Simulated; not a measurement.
# In2Au (Fm-3m): further runs, part 2 of 2

## (3) Relaxation of cell and atoms, PBEsol, target pressure 2 GPa, at which the enthalpy is minimised

input.yaml

```yaml
crystal:
  lattice:
    - [0.0, 3.251, 3.251]
    - [3.251, 0.0, 3.251]
    - [3.251, 3.251, 0.0]
  atoms:
    - { symbol: Au, position: [0.0, 0.0, 0.0] }
    - { symbol: In, position: [0.75, 0.75, 0.75] }
    - { symbol: In, position: [0.25, 0.25, 0.25] }
hamiltonian:
  xc: pbesol
  pseudopotentials: { kind: paw }
kpoints:
  mp_grid: { grid: [7, 7, 7] }
scf:
  occupations: { method: fermi_dirac, width: 0.05 }
output:
  forces: true
  stress: true
  eigenvalues: true
relax:
  f_tol: 0.01
  max_steps: 40
  cell: { stress_tol: 0.05, p_target: 2.0 }
```

Potentials or basis: built-in PAW.

The run is started by

```
$ dft run input.yaml --threads 2 --pin off --max-ram 5632MiB --backend cpu --events-out ev --progress --plain --runs-dir out
```

Log:

```text
Warning: RAYON_NUM_THREADS=2 ignored (pool sized by the plan → 2); use --threads N
Engine: dft, aarch64-unknown-linux-gnu
Pseudopotentials: kind: paw
Pseudopotential: Au, paw, valence charge 19, recommended cutoff 420 eV (normal), Au.paw
Pseudopotential: In, paw, valence charge 13, recommended cutoff 420 eV (normal), In.paw
Functional definition: PBEsol
  exchange = pbesol_x
  correlation = pbesol_c
Crystal: 3 atoms, lattice volume = 68.720 Å³
Basis set: ecut = 420 eV, 1363 PW (Γ), exchange–correlation on 64×64×64 points (8 copies of the dense FFT grid, shifted against one another)
Bands: 27, of which v1, the nominal top of the filled ones, is band 23 counted from 1 (22 counted from 0)
Symmetry: 48 space group operations
Space group: Fm-3m (ITA 225), of the structure as read, at distance tolerance 4.1e-5 Å
k-points: 20 of 343
Non-local potential: Au, projectors of the file, l = 0: 3, l = 1: 2, l = 2: 2, l = 3: 1
Non-local potential: In, projectors of the file, l = 0: 2, l = 1: 2, l = 2: 2, l = 3: 2
PAW form: soft (Blöchl's): semilocal exchange-correlation on the pseudo side does not see the compensation charge
PAW frozen core: Au, regenerated for the run's functional, and the local potential with it (the file was generated under x = pbe(κ = 0.804, μ = 0.2195149727645171), c = pbe(β = 0.06672455060314922))
PAW frozen core: In, regenerated for the run's functional, and the local potential with it (the file was generated under x = pbe(κ = 0.804, μ = 0.2195149727645171), c = pbe(β = 0.06672455060314922))
PAW one-centre angular grid: Au, 590 points (default); XC on 64 Gauss nodes
PAW one-centre angular grid: In, 590 points (default); XC on 64 Gauss nodes
Initial density: superposition of atomic densities (neutral atoms: chi_scale 0, normalization atom), corrected by the library's trained network
Initial wavefunctions: pseudopotential atomic-orbital guess
Functional: x = pbesol(κ = 0.804, μ = 0.12345679012345678), c = pbesol(β = 0.046)
SCF iter   1: F=—  HF=-24058.660652 eV  |F-HF|=—  |Δ(HF+E_count)|=         —  Δρ=4.01e-3  dr2=9.53e-3  ethr=1.77e-3  ⟨swp⟩=6.1  Hψ=2213  notcnv=0
preconditioner: auto → LDOS  [metal: Δε(μ)=0.041 eV  Ē_g=13.813 eV  σ=0.050 eV  W_gap=0.20  n_scr=14 (ndim 8)  ℏωp=27.2 eV  f_vac=0.044  D(μ)=1.89/eV (n_scr^D=14)  β→1.0]
SCF iter   2: F=—  HF=-24058.661056 eV  |F-HF|=—  |Δ(HF+E_count)|=   4.04e-4  Δρ=2.90e-3  dr2=4.59e-3  ethr=2.12e-5  ⟨swp⟩=2.0  Hψ=1156  notcnv=0  defer=4
[... 40 lines left out ...]
SCF converged after 5 iterations
Free energy (F): -24058.653887 eV
Harris-Foulkes:  -24058.653887 eV  (|F-HF|=2.18e-11)
Internal energy: -24058.640188 eV  (E = F + TS)
E sigma→0 (E₀):  -24058.647038 eV
Entropy (-TS):   -0.013699 eV (-4.566 meV/atom)
Fermi energy:    12.969169 eV
--- Per-component energies (eV) ---
  E_band       = -350.844218
  E_kinetic    = 1092.383197
  E_local      = -4649.636665  (includes V_loc(G=0)·N_el)
  E_nonlocal   = 810.929039
  E_hartree    = 1919.640475
  E_xc         = -655.675699
  E_vxc        = -477.206517  (∫ρ·V_xc dr)
  E_paw        = -17731.850380  (= ΣΔE_a)
  E_vpaw       = -966.595444  (= ΣTr[D̂ρ^β])
  E_aug_tail   = 0.001428  (compensation charges beyond the density's cutoff)
  E_ewald      = -4845.212867
  E_core_change = 0.781284  (= ΣΔE_core)
  E_smearing   = -0.013699  (= −TS)
  E_closure    = -0.000000  (closes the sum)
  Σ components = -24058.653887   (vs F -24058.653887, Δ=0.00e0)
--- Forces (eV/Å), atoms counted from 1 ---
  atom   1  Au    -0.00000000    -0.00000000     0.00000000
  atom   2  In    -0.00000000    -0.00000000    -0.00000000
  atom   3  In     0.00000000     0.00000000     0.00000000
  max |Σ_I F_I| component: 3.70e-17 eV/Å
--- Stress (GPa, compression-positive) ---
        1.990256       0.000000       0.000000
        0.000000       1.990256       0.000000
        0.000000       0.000000       1.990256
  P = ⅓ Tr σ = 1.9903 GPa (19.903 kbar)
--- Band table (eV; the first three rows and the last of 20) ---
  k-point 0: bands = ["-93.5728", "-44.9470", "-44.9470", "-44.9470", "-1.9337", "-1.9337", "-1.7761", "-1.7761", "-1.7761", "-1.4894", "-1.4894", "-1.4894", "-1.2812", "-1.2812", "2.8261", "7.2449", "7.2449", "7.2449", "8.1296", "8.1296", "13.2633", "16.0477", "16.0477", "16.0477", "16.6868", "16.6868", "16.6868"]
  k-point 1: bands = ["-93.5728", "-44.9470", "-44.9470", "-44.9470", "-1.9024", "-1.9024", "-1.7762", "-1.7613", "-1.7613", "-1.5023", "-1.5023", "-1.4951", "-1.3159", "-1.3159", "3.0724", "7.0823", "7.3120", "7.3120", "8.1039", "8.1039", "12.6115", "14.3906", "15.2312", "15.2312", "16.8494", "17.1818", "17.1818"]
  k-point 2: bands = ["-93.5728", "-44.9471", "-44.9470", "-44.9470", "-1.8149", "-1.8149", "-1.7590", "-1.7199", "-1.7199", "-1.5395", "-1.5395", "-1.5280", "-1.4103", "-1.4103", "3.7753", "6.7499", "7.4455", "7.4455", "8.0767", "8.0767", "10.3458", "14.3597", "14.3597", "14.4038", "16.4000", "16.9245", "16.9245"]
  k-point 19: bands = ["-93.5728", "-44.9472", "-44.9471", "-44.9470", "-1.7822", "-1.7799", "-1.7696", "-1.6965", "-1.6213", "-1.6116", "-1.5779", "-1.5172", "-1.4826", "-1.4394", "6.1813", "6.4606", "7.3797", "7.6737", "7.9148", "8.2289", "8.8685", "9.2753", "11.1699", "15.4744", "17.4621", "18.0420", "19.2750"]
--- Relaxed structure (3 steps of the walk, 3 accepted, 1 SCFs on fresh bases) ---
  F+E_penalty+E_count = -24058.65388724 eV   max|allowed force component| = 6.168e-17 eV/Å   (the final SCF, on the basis selected at the relaxed cell)
  cell:  # Å, volume = 68.2429 Å³
    - [-2.0381488131582354e-34, 3.2434638632208643, 3.2434638632208643]
    - [3.2434638632208643, -2.1655331139806256e-34, 3.2434638632208643]
    - [3.2434638632208643, 3.2434638632208643, 1.5286116098686772e-34]
  atoms:
    - { symbol: Au, position: [3.9429822470727843e-35, -5.094893591506177e-35, -1.0023942804182099e-34] }
    - { symbol: In, position: [0.75, 0.75, 0.75] }
    - { symbol: In, position: [0.24999999999999997, 0.24999999999999997, 0.24999999999999997] }
```

Wall time 6.2 s (2 threads of Arm Neoverse V1, shared host); peak memory 0.36 GiB.

What came out:

```yaml
Free_energy: -24058.6539 eV
Relaxed_volume: 22.75 Å³/atom
Relaxed_cell: a = 4.587 Å, b = 4.587 Å, c = 4.587 Å, α = 60.00°, β = 60.00°, γ = 60.00°
Space_group_after_relaxing_to_0.05_Å: Fm-3m (No. 225)
Energy_change_on_relaxing_the_enthalpy_is_what_falls: +1.7 meV/atom
Ionic_steps: 4
Pressure_after_relaxing: 2.0 GPa
Band_gap_on_the_k_mesh: none (metal or under the smearing width)
```

Step by step:
```tsv
step	energy change (eV)	largest force (eV/Å)	volume (Å³)
1	0.0000	0.0000	68.72
2	0.0098	0.0000	67.88
3	0.0050	0.0000	68.24
4	0.0052	0.0000	68.24
```

Final structure:
```
CELL_PARAMETERS angstrom
0.00000 3.24346 3.24346
3.24346 0.00000 3.24346
3.24346 3.24346 0.00000
ATOMIC_POSITIONS crystal
Au 0.00000 0.00000 0.00000
In 0.75000 0.75000 0.75000
In 0.25000 0.25000 0.25000
```

Levels at points of the mesh, in eV from the Fermi level:
```tsv
k point	band 18	band 19	band 20	band 21	band 22	band 23	band 24	band 25	band 26	band 27
(0.00, 0.00, 0.00)	-5.72	-4.84	-4.84	0.29	3.08	3.08	3.08	3.72	3.72	3.72
```

Caveat: the plane-wave basis is chosen anew once the cell has moved, so the energies of steps on either side of that aren't comparable; the PAW data sets come from PBE, with cores solved anew for the run's functional, which leaves a small shift of forces and pressure. Spin-orbit coupling is left out, which matters for the levels of Au.
